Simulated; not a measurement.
# CaClF (Rorisite) (P4/nmm): reference runs

Reference runs on CaClF (Rorisite): the cell as given and a disturbed copy.

Program: an electronic-structure code. These are calculated values, not measurements. Logs are shortened: lines on timing, memory, paths and dates and some standing lists are left out, and cuts for length are marked.

## 1. Starting point

It takes space group P4/nmm (No. 129, tetragonal). The conventional cell has a = 3.894 Å, b = 3.894 Å, c = 6.818 Å, α = 90.00°, β = 90.00°, γ = 90.00°. Ca (site symmetry 4mm) has 4 F at 2.36 Å as nearest neighbours. Cl (site symmetry 4mm) is surrounded by 5 Ca at 2.96 to 3.05 Å and 4 F at 3.12 Å and 4 Cl at 3.38 Å. F (site symmetry -4m2) is surrounded by 4 Ca at 2.36 Å.

## 2. Single point, PBE

input.yaml reads:

```yaml
crystal:
  lattice:
    - [3.894, 0.0, 0.0]
    - [0.0, 3.894, 0.0]
    - [0.0, 0.0, 6.818]
  atoms:
    - { symbol: Ca, position: [0.0, 0.5, 0.8038] }
    - { symbol: Ca, position: [0.5, 0.0, 0.1962] }
    - { symbol: Cl, position: [0.0, 0.5, 0.3568] }
    - { symbol: Cl, position: [0.5, 0.0, 0.6432] }
    - { symbol: F, position: [0.5, 0.5, 0.0] }
    - { symbol: F, position: [0.0, 0.0, 0.0] }
hamiltonian:
  xc: pbe
  pseudopotentials: { kind: paw }
kpoints:
  mp_grid: { grid: [7, 7, 4] }
scf:
  occupations: { method: fermi_dirac, width: 0.05 }
output:
  forces: true
  stress: true
  eigenvalues: true
```

Potentials or basis: built-in PAW.

Started as:

```bash
dft run input.yaml --threads 2 --pin off --max-ram 5120MiB --backend cpu --events-out ev --progress --plain --runs-dir out
```

Standard output:

```text
Warning: RAYON_NUM_THREADS=2 ignored (pool sized by the plan → 2); use --threads N
Engine: dft, aarch64-unknown-linux-gnu
Pseudopotentials: kind: paw
Pseudopotential: Ca, paw, valence charge 10, recommended cutoff 420 eV (normal), Ca.paw
Pseudopotential: Cl, paw, valence charge 7, recommended cutoff 420 eV (normal), Cl.paw
Pseudopotential: F, paw, valence charge 7, recommended cutoff 420 eV (normal), F.paw
Functional definition: PBE
  parameter kappa = 0.804
  parameter beta = 0.06672455060314922
  exchange = pbe_x(kappa = kappa, mu = beta*pi^2/3)
  correlation = pbe_c(beta = beta)
Crystal: 6 atoms, lattice volume = 103.383 Å³
Basis set: ecut = 420 eV, 2063 PW (Γ), exchange–correlation on 54×54×96 points (8 copies of the dense FFT grid, shifted against one another)
Bands: 30, of which v1, the nominal top of the filled ones, is band 24 counted from 1 (23 counted from 0)
Symmetry: 16 space group operations
Space group: P4/nmm (ITA 129), of the structure as read, at distance tolerance 4.7e-5 Å
k-points: 30 of 196
Non-local potential: Ca, projectors of the file, l = 0: 3, l = 1: 2, l = 2: 2
Non-local potential: Cl, projectors of the file, l = 0: 2, l = 1: 2, l = 2: 2
Non-local potential: F, projectors of the file, l = 0: 2, l = 1: 2, l = 2: 1
PAW form: soft (Blöchl's): semilocal exchange-correlation on the pseudo side does not see the compensation charge
PAW one-centre angular grid: Ca, 110 points (default); XC on 64 Gauss nodes
PAW one-centre angular grid: Cl, 110 points (default); XC on 64 Gauss nodes
PAW one-centre angular grid: F, 110 points (default); XC on 64 Gauss nodes
Initial density: superposition of atomic densities (neutral atoms: chi_scale 0, normalization atom), corrected by the library's trained network
Initial wavefunctions: pseudopotential atomic-orbital guess
Functional: x = pbe(κ = 0.804, μ = 0.2195149727645171), c = pbe(β = 0.06672455060314922)
SCF iter   1: F=—  HF=-7422.840602 eV  |F-HF|=—  |Δ(HF+E_count)|=         —  Δρ=6.97e-4  dr2=2.29e-4  ethr=1.77e-3  ⟨swp⟩=8.4  Hψ=4771  notcnv=0
preconditioner: auto → Resta (q_TF=auto, 2.401 Å⁻¹)  ε∞=3.1  [insulator: Δε(μ)=5.651 eV  Ē_g=16.525 eV  σ=0.050 eV  W_gap=1.00  n_scr=20 (ndim 8)  ℏωp=24.2 eV  f_vac=0.000  D(μ)=0.00/eV (n_scr^D=0)  ε∞_Penn≈3.1]
SCF iter   2: F=—  HF=-7422.841585 eV  |F-HF|=—  |Δ(HF+E_count)|=   9.83e-4  Δρ=5.13e-4  dr2=1.80e-4  ethr=4.77e-7  ⟨swp⟩=3.2  Hψ=2285  notcnv=0  defer=5
SCF iter   3: F=—  HF=-7422.841745 eV  |F-HF|=—  |Δ(HF+E_count)|=   1.60e-4  Δρ=2.57e-4  dr2=2.85e-5  ethr=3.75e-7  ⟨swp⟩=2.0  Hψ=1510  notcnv=0  defer=3
automatic band count: iteration 3 solves 29 bands in place of 30: the levels show a gap, and the empty bands left out lie too high to hold charge; the band table lists the bands solved (type scf.n_extra_bands for more)
SCF iter   4: F=—  HF=-7422.841748 eV  |F-HF|=—  |Δ(HF+E_count)|=   2.28e-6  Δρ=8.51e-5  dr2=5.17e-6  ethr=5.93e-8  ⟨swp⟩=2.0  Hψ=1514  notcnv=0  defer=3
SCF iter   5: F=—  HF=-7422.841755 eV  |F-HF|=—  |Δ(HF+E_count)|=   7.32e-6  Δρ=3.65e-5  dr2=1.16e-6  ethr=1.08e-8  ⟨swp⟩=2.7  Hψ=1514  notcnv=0  defer=3
SCF iter   6: F=—  HF=-7422.841755 eV  |F-HF|=—  |Δ(HF+E_count)|=   2.63e-7  Δρ=2.06e-5  dr2=4.49e-7  ethr=2.42e-9  ⟨swp⟩=2.4  Hψ=1263  notcnv=0  defer=3
SCF iter   7: F=-7422.841755 eV  HF=-7422.841755 eV  |F-HF|=4.03e-8  |Δ(HF+E_count)|=   1.11e-7  Δρ=6.64e-6  dr2=4.98e-8  ethr=2.08e-10  ⟨swp⟩=4.9  Hψ=3556  notcnv=0
SCF 1 converged in 7 iterations: F = -7422.841755 eV  dr2 = 4.98e-8
SCF converged after 7 iterations
Free energy (F): -7422.841755 eV
Harris-Foulkes:  -7422.841755 eV  (|F-HF|=4.03e-8)
Internal energy: -7422.841755 eV  (E = F + TS)
E sigma→0 (E₀):  -7422.841755 eV
Fermi energy:    7.647051 eV
--- Per-component energies (eV) ---
  E_band       = -332.194391
  E_kinetic    = 1295.318271
  E_local      = -3229.773361  (includes V_loc(G=0)·N_el)
  E_nonlocal   = 330.199625
  E_hartree    = 1161.641096
  E_xc         = -652.297896
  E_vxc        = -796.235037  (∫ρ·V_xc dr)
  E_paw        = -3436.420061  (= ΣΔE_a)
  E_vpaw       = -254.987185  (= ΣTr[D̂ρ^β])
  E_aug_tail   = 0.004278  (compensation charges beyond the density's cutoff)
  E_ewald      = -2891.513706
  E_smearing   = -0.000000  (= −TS)
  E_closure    = 0.000000  (closes the sum)
  Σ components = -7422.841755   (vs F -7422.841755, Δ=0.00e0)
--- Forces (eV/Å), atoms counted from 1 ---
  atom   1  Ca     0.00000000     0.00000000     0.02147163
  atom   2  Ca     0.00000000     0.00000000    -0.02147163
  atom   3  Cl    -0.00000000     0.00000000     0.00948016
  atom   4  Cl     0.00000000     0.00000000    -0.00948016
  atom   5  F      0.00000000     0.00000000     0.00000000
  atom   6  F      0.00000000     0.00000000    -0.00000000
  max |Σ_I F_I| component: 6.94e-18 eV/Å
--- Stress (GPa, compression-positive) ---
        1.302378       0.000000       0.000000
        0.000000       1.302378       0.000000
        0.000000       0.000000       1.394037
  P = ⅓ Tr σ = 1.3329 GPa (13.329 kbar)
--- Band table (eV; the first three rows and the last of 30) ---
  k-point 0: bands = ["-33.2692", "-33.2470", "-16.9104", "-16.1062", "-14.2659", "-14.2659", "-14.2296", "-14.2112", "-14.2112", "-13.8828", "-8.2940", "-7.6812", "1.3400", "1.3400", "1.3460", "1.9449", "2.8323", "2.8323", "3.1074", "3.6483", "3.6483", "4.6824", "4.7270", "4.7270", "10.3791", "11.1161", "11.3400", "11.7505", "11.9573"]
  k-point 1: bands = ["-33.2690", "-33.2472", "-16.9103", "-16.1062", "-14.2651", "-14.2651", "-14.2426", "-14.2120", "-14.2120", "-13.8683", "-8.3087", "-7.6630", "1.2705", "1.3393", "1.3393", "1.9430", "2.8042", "2.8042", "3.3148", "3.6986", "3.6986", "4.4367", "4.7118", "4.7118", "10.5583", "11.5228", "11.6397", "11.6906", "11.7932"]
  k-point 2: bands = ["-33.2688", "-33.2474", "-16.9103", "-16.1062", "-14.2643", "-14.2643", "-14.2547", "-14.2129", "-14.2129", "-13.8548", "-8.3228", "-7.6455", "1.2016", "1.3385", "1.3385", "1.9413", "2.7783", "2.7783", "3.6655", "3.7476", "3.7476", "4.0468", "4.6954", "4.6954", "10.8991", "11.2683", "11.8493", "11.9093", "12.1312"]
  k-point 29: bands = ["-33.2440", "-33.2430", "-16.7585", "-16.7237", "-14.3078", "-14.2933", "-14.2752", "-14.2653", "-13.8171", "-13.8014", "-7.8176", "-7.7842", "0.8937", "0.9841", "1.8326", "1.8361", "2.7920", "2.8140", "2.8870", "2.9926", "3.7938", "4.0437", "4.0440", "4.2222", "12.1279", "12.2617", "12.4196", "12.5736", "12.6401"]
```

Run time: 2.3 s. Hardware: 2 threads of Arm Neoverse V2, shared host; peak memory 0.38 GiB.

Results:

| Property | Result |
| --- | --- |
| Free energy | -7422.8418 eV |
| Pressure | 1.3 GPa |
| Largest force | 0.021 eV/Å |
| Band gap on the k mesh | 5.65 eV, direct |

Forces on the atoms (eV/Å):
```
Ca   0.000  0.000  0.021
Ca   0.000  0.000 -0.021
Cl   0.000  0.000  0.009
Cl   0.000  0.000 -0.009
F    0.000  0.000  0.000
F    0.000  0.000  0.000
```

Levels at points of the mesh, in eV from the valence-band top:
```csv
k point,band 20,band 21,band 22,band 23,band 24,band 25,band 26,band 27,band 28,band 29
"(0.00, 0.00, 0.00)",-1.08,-1.08,-0.04,0.00,0.00,5.65,6.39,6.61,7.02,7.23
"(0.00, 0.00, -0.50)",-0.98,-0.98,-0.68,-0.03,-0.03,6.17,6.54,7.12,7.18,7.40
```

Caveat: odd divisions of the mesh miss points on the zone boundary, where band edges often lie, so the gap on the mesh can be too wide.

## 3. Single point, PBE (atoms moved at random, drawn with an rms of 0.05 Å)

input.yaml reads:

```yaml
crystal:
  lattice:
    - [3.894, 0.0, 0.0]
    - [0.0, 3.894, 0.0]
    - [0.0, 0.0, 6.818]
  atoms:
    - { symbol: Ca, position: [-5.1e-05, 0.486685, 0.804223] }
    - { symbol: Ca, position: [0.508931, 0.000537, 0.200713] }
    - { symbol: Cl, position: [-0.002676, 0.502374, 0.357367] }
    - { symbol: Cl, position: [0.489649, 0.005928, 0.645998] }
    - { symbol: F, position: [0.506193, 0.502378, -0.008024] }
    - { symbol: F, position: [-0.000538, 0.007177, 0.001225] }
hamiltonian:
  xc: pbe
  pseudopotentials: { kind: paw }
kpoints:
  mp_grid: { grid: [7, 7, 4] }
scf:
  occupations: { method: fermi_dirac, width: 0.05 }
output:
  forces: true
  stress: true
  eigenvalues: true
  write_density: true
  write_potential: true
  elf: true
  volumetric_format: npy
```

Potentials or basis: built-in PAW.

Started as:

```bash
dft run input.yaml --threads 2 --pin off --max-ram 5120MiB --backend cpu --events-out ev --progress --plain --runs-dir out
```

Standard output:

```text
Warning: RAYON_NUM_THREADS=2 ignored (pool sized by the plan → 2); use --threads N
Engine: dft, aarch64-unknown-linux-gnu
Pseudopotentials: kind: paw
Pseudopotential: Ca, paw, valence charge 10, recommended cutoff 420 eV (normal), Ca.paw
Pseudopotential: Cl, paw, valence charge 7, recommended cutoff 420 eV (normal), Cl.paw
Pseudopotential: F, paw, valence charge 7, recommended cutoff 420 eV (normal), F.paw
Functional definition: PBE
  parameter kappa = 0.804
[... 54 lines left out ...]
  atom   5  F     -0.12145629     0.01549253     0.34770777
  atom   6  F      0.09039076    -0.19959274     0.12697704
  max |Σ_I F_I| component: 5.59e-5 eV/Å
--- Stress (GPa, compression-positive) ---
        1.284866      -0.060501      -0.125131
       -0.060501       1.530693      -0.209896
       -0.125131      -0.209896       1.356137
  P = ⅓ Tr σ = 1.3906 GPa (13.906 kbar)
--- Band table (eV; the first three rows and the last of 99) ---
  k-point 0: bands = ["-33.3588", "-33.1331", "-16.8361", "-16.0318", "-14.3403", "-14.3354", "-14.2507", "-14.1150", "-14.1111", "-13.8325", "-8.3331", "-7.7215", "1.4023", "1.4140", "1.4344", "2.0152", "2.8960", "2.9248", "3.0737", "3.6049", "3.6144", "4.6497", "4.6890", "4.7050", "10.3179", "11.0978", "11.3711", "11.7436", "11.9251", "12.1889"]
  k-point 1: bands = ["-33.3588", "-33.1331", "-16.8361", "-16.0318", "-14.3401", "-14.3352", "-14.2619", "-14.1152", "-14.1113", "-13.8197", "-8.3480", "-7.7036", "1.3253", "1.4096", "1.4337", "2.0131", "2.8656", "2.8900", "3.2859", "3.6581", "3.6772", "4.4288", "4.6580", "4.6755", "10.4904", "11.4663", "11.6590", "11.7045", "11.7826", "12.2450"]
  k-point 2: bands = ["-33.3588", "-33.1332", "-16.8361", "-16.0318", "-14.3399", "-14.3351", "-14.2725", "-14.1154", "-14.1115", "-13.8074", "-8.3621", "-7.6864", "1.2529", "1.4086", "1.4330", "2.0112", "2.8377", "2.8577", "3.6432", "3.7093", "3.7384", "4.0356", "4.6409", "4.6554", "10.7924", "11.2755", "11.8316", "11.8669", "12.1550", "12.1849"]
  k-point 98: bands = ["-33.3499", "-33.1242", "-16.6825", "-16.5333", "-14.3557", "-14.3014", "-14.2676", "-14.1457", "-13.8904", "-13.7923", "-7.9664", "-7.7835", "1.3815", "1.5740", "1.7391", "1.8289", "2.3165", "2.6155", "2.9122", "2.9606", "3.8285", "4.1218", "4.4210", "4.5528", "11.5427", "11.6479", "11.9767", "12.0636", "12.2528", "12.4096"]
```

rho_z.tsv:

```text
# z_ang	rho[e/angstrom^3]
# format = dft-planar-average/11
# lattice	3.894000000	0.000000000	0.000000000
# lattice	0.000000000	3.894000000	0.000000000
# lattice	0.000000000	0.000000000	6.818000000
# sites	6
# site	20	-0.000198594	1.895151390	5.483192414
# site	20	1.981777314	0.002091078	1.368461234
# site	17	-0.010420344	1.956244356	2.436528206
# site	17	1.906693206	0.023083632	4.404414364
# site	9	1.971115542	1.956259932	-0.054707632
# site	9	-0.002094972	0.027947238	0.008352050
0.000000	1.188927e0
0.142042	1.046462e0
0.284083	7.700865e-1
0.426125	5.025956e-1
0.568167	3.423797e-1
0.710208	2.972213e-1
[... 40 lines left out ...]
6.533917	8.732555e-1
6.675958	1.116675e0
```

v_z.tsv:

```text
# z_ang	v_es[eV]	v_tot[eV]
# format = dft-planar-average/11
# xc	pbe
# density_cutoff_ev	1680
# datasets	Ca=:simpson_from_first_knot:soft	Cl=:simpson_from_first_knot:soft	F=:simpson_from_first_knot:soft
# lattice	3.894000000	0.000000000	0.000000000
# lattice	0.000000000	3.894000000	0.000000000
# lattice	0.000000000	0.000000000	6.818000000
# sites	6
# site	20	-0.000198594	1.895151390	5.483192414
# site	20	1.981777314	0.002091078	1.368461234
# site	17	-0.010420344	1.956244356	2.436528206
# site	17	1.906693206	0.023083632	4.404414364
# site	9	1.971115542	1.956259932	-0.054707632
# site	9	-0.002094972	0.027947238	0.008352050
0.000000	1.953444e0	-9.245440e0
0.142042	2.380857e0	-8.618983e0
0.284083	3.425522e0	-7.165026e0
0.426125	4.742123e0	-5.283895e0
0.568167	5.848315e0	-3.577638e0
0.710208	5.779395e0	-3.249849e0
[... 40 lines left out ...]
6.533917	2.851183e0	-8.016669e0
6.675958	2.094721e0	-9.051972e0
```

Wall time 15 s (2 threads of Arm Neoverse V2, shared host); peak memory 0.48 GiB.

Results:

```
Free energy            : -7422.8108 eV
Pressure               : 1.4 GPa
Largest force          : 0.369 eV/Å
Band gap on the k mesh : 5.61 eV, direct
```

Forces in eV/Å, atoms in the order of the input:
```
Ca   0.026  0.248  0.004
Ca  -0.112  0.014 -0.260
Cl   0.023  0.019 -0.028
Cl   0.094 -0.097 -0.190
F   -0.121  0.015  0.348
F    0.090 -0.200  0.127
```

Caveat: odd divisions of the mesh miss points on the zone boundary, where band edges often lie, so the gap on the mesh can be too wide. A k mesh can miss the band edges.
